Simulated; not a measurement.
Os: what changed settings do

The reference input for the program (plane-wave DFT with PAW):

```yaml
crystal:
  lattice:
    - [2.7461342319, 0.0, 0.0]
    - [-1.373067116, 2.3782220071, 0.0]
    - [0.0, 0.0, 4.32631422]
  atoms:
    - { symbol: Os, position: [0.33333333, 0.66666667, 0.25] }
    - { symbol: Os, position: [0.66666667, 0.33333333, 0.75] }
basis:
  ecutwfc: 420
kpoints:
  mp_grid: { grid: [6, 6, 4] }
hamiltonian:
  xc: pbe
scf:
  occupations: { method: gaussian, width: 0.1 }
output:
  forces: true
  stress: true
  eigenvalues: true
```

Command:

```bash
dft run input.yaml --threads 1 --pin off --max-ram 1331MiB --backend cpu --events-out ev --progress --plain --runs-dir out
```

The run converges in 6 SCF iterations on 21 irreducible k-points: pressure 5.10 GPa, no gap.

The inputs are trials, many of them unsound on purpose. Their numbers show the effect of the settings and aren't properties of the material. Each trial's input is given as a difference from the reference's; energies are extrapolated to zero smearing where there is one, and pressure is positive in compression. Charged cells sit in a uniform background, and their pressures hang on that convention.

Trial 1:

```diff
 hamiltonian:
-  xc: pbe
+  xc: blyp
```

What happens?

The run converges in 6 SCF iterations on 21 irreducible k-points: pressure 21.89 GPa, no gap.

Trial 2 (atoms moved):

```diff
 crystal:
   atoms:
-    - { symbol: Os, position: [0.33333333, 0.66666667, 0.25] }
-    - { symbol: Os, position: [0.66666667, 0.33333333, 0.75] }
+    - { symbol: Os, position: [0.2755167219, 0.5945386695, 0.2480174499] }
+    - { symbol: Os, position: [0.5711223375, 0.2133875261, 0.7578605381] }
 basis:
+  ecutrho_ratio: 2
 scf:
-  occupations: { method: gaussian, width: 0.1 }
+  occupations: { method: fixed }
+  max_iter: 68
```

How does this run end?

The run converges in 6 SCF iterations on 76 irreducible k-points: energy 521 meV per atom above the reference, pressure 14.40 GPa, largest force 0.860 eV/Å, no gap. It warns that bands overlap at the filling; that the density cutoff lies under the recommended one; that the bands looked metallic on the way.

Trial 3:

```diff
 scf:
+  n_extra_bands: 0
+  max_iter: 30
+  convergence: { dr2_threshold: "1e-11 eV" }
```

What does the program give?

The program refuses the input:

```text
Error: inconsistent input (scf.n_extra_bands, scf.occupations.method): n_bands = 16 leaves no empty band above the 16 bands per channel that the deck's 32 electrons occupy, and the occupations search for the Fermi level (a smearing at a finite width, or tetrahedra): a level found among occupied bands alone can fill a metal as an insulator …
```

Next try, with these keys changed back:

```diff
 scf:
-  n_extra_bands: 0
```

The run converges in 7 SCF iterations on 21 irreducible k-points: the reference's energy to 0.01 meV per atom, pressure 5.10 GPa, no gap.

Trial 4:

```diff
+total_charge: -2
 kpoints:
-  mp_grid: { grid: [6, 6, 4] }
+  mp_grid: { grid: [5, 2, 1] }
 scf:
-  occupations: { method: gaussian, width: 0.1 }
+  occupations: { method: fermi_dirac, width: "1000 K" }
+  mixing: { algorithm: anderson, beta: 0.065 }
+  initial_density: { chi_scale: 0, normalization: atom }
+  max_iter: 78
 output:
+  dos: {}
```

What happens?

The run converges in 13 SCF iterations on 6 irreducible k-points: pressure 1.13 GPa (with the neutralising background of the charged cell), largest force 0.209 eV/Å, no gap. It warns that the mesh lowers the symmetry.

Trial 5:

```diff
 scf:
-  occupations: { method: gaussian, width: 0.1 }
+  occupations: { method: gaussian, width: 0.21 }
+  n_extra_bands: 8
+  eigensolver: { kind: davidson }
+  max_iter: 63
```

What does the program give?

The run converges in 6 SCF iterations on 21 irreducible k-points: energy 0.96 meV per atom below the reference, pressure 5.18 GPa, no gap.

Wall time of the runs with 2 atoms in the input, where recorded: BLYP single point, 1.9 s; PBE single point (5 runs), 1.8 to 8.9 s each. They ran on one thread (processor not recorded). The times give a sense of scale, and aren't a controlled comparison. The program was a development build.
